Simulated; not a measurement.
TaF3 under changes of volume

One of the cells (14.843 Å³/atom); the others are scaled copies at fixed shape and fractional positions:

```
Ta F
1.0
     3.90120    0.00000    0.00000
     0.00000    3.90120    0.00000
     0.00000    0.00000    3.90120
Ta F
1 3
Cartesian
  0.0000 0.0000 0.0000
  0.0000 0.0000 1.9506
  0.0000 1.9506 0.0000
  1.9506 0.0000 0.0000
```

* Program: an electronic-structure code
* Functional: r2SCAN
* Potentials or basis: built-in PAW
* Cutoff: 500 eV (not typed: the program's choice for these potentials)
* k mesh: 7 × 7 × 7
* Occupations: fermi-dirac, width 0.05 eV
* Spin: no spin polarisation

```tsv
volume (Å³/atom)	energy over the lowest point (meV/atom)	pressure (GPa)
13.953	?	?
14.250	191.92	31.4
14.547	138.34	26.7
14.843	92.94	22.4
15.140	55.17	18.5
15.437	24.43	14.9
15.734	0.00	11.7
```

Question: What does the run at 13.953 Å³/atom give?

Answer: Energy over the lowest point 254.59 meV/atom; pressure 36.6 GPa.

Worked out: A Birch-Murnaghan fit of order 3 (a polynomial in V^(-2/3)) to the other rows has no minimum within the range. It gives 254.60 meV/atom at 13.953 Å³/atom, against the run's 254.59, and -dE/dV = 36.4 GPa, against 36.6.

Energies are extrapolated to zero smearing.

Caveats: the PAW data sets come from PBE, with cores solved anew for the run's functional, which leaves a small shift of forces and pressure.

Run times: 7 timed runs behind this (r2SCAN single point; inputs of 4 atoms) took 3.7 to 6 s of wall time each (median 4.1 s), on one thread of Intel Xeon at 2.3 GHz. Launch command: `dft run input.yaml --threads 1 --pin off --max-ram 3584MiB --backend cpu --events-out ev --progress --plain --runs-dir out`. The hosts were shared with other jobs. The program was a development build.
